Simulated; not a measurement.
Crystal: CaHg.

```
CELL_PARAMETERS angstrom
3.75465 0.00000 0.00000
0.00000 3.75465 0.00000
0.00000 0.00000 3.75465
ATOMIC_POSITIONS crystal
Hg 0.50000 0.50000 0.50000
Ca 0.00000 0.00000 0.00000
```

The cell comes from a database or a generator and needn't be the stable form of this composition.

- Program: an electronic-structure code
- Task: relaxation of cell and atoms
- Functional: RPBE
- Potentials or basis: built-in PAW
- Cutoff: 420 eV (not typed: the program's choice for these potentials)
- k mesh: 7 × 7 × 7
- Occupations: fermi-dirac, width 0.05 eV
- Spin: no spin polarisation

At the start: volume 26.47 Å³/atom.

Task: Where does the relaxation end?

Result: It ends after 5 steps and the volume is 28.93 Å³/atom (+9.3 %); space group Pm-3m (No. 221, to 0.05 Å).

Step by step:
```csv
step,energy change (eV),largest force (eV/Å),volume (Å³)
1,0.0000,0.0000,52.93
2,-0.0468,0.0000,57.26
3,-0.0473,0.0000,57.76
4,-0.0473,0.0000,57.85
5,-0.0481,0.0000,57.85
```

Final structure:
```xyz
2
Lattice="3.8676 0.0000 0.0000 0.0000 3.8676 0.0000 0.0000 0.0000 3.8676" Properties=species:S:1:pos:R:3 pbc="T T T"
Hg    1.9338    1.9338    1.9338
Ca    0.0000    0.0000    0.0000
```

Caveat: the plane-wave basis is chosen anew once the cell has moved, so the energies of steps on either side of that aren't comparable; the PAW data sets come from PBE, with cores solved anew for the run's functional, which leaves a small shift of forces and pressure.

The RPBE cell relaxation behind this (2 atoms in its input) took 3.5 s of wall time on 2 threads of Arm Neoverse V2, with a peak memory of 0.31 GiB. Command: `dft run input.yaml --threads 2 --pin off --max-ram 5632MiB --backend cpu --events-out ev --progress --plain --runs-dir out`. The host was shared with other jobs. The program was a development build.
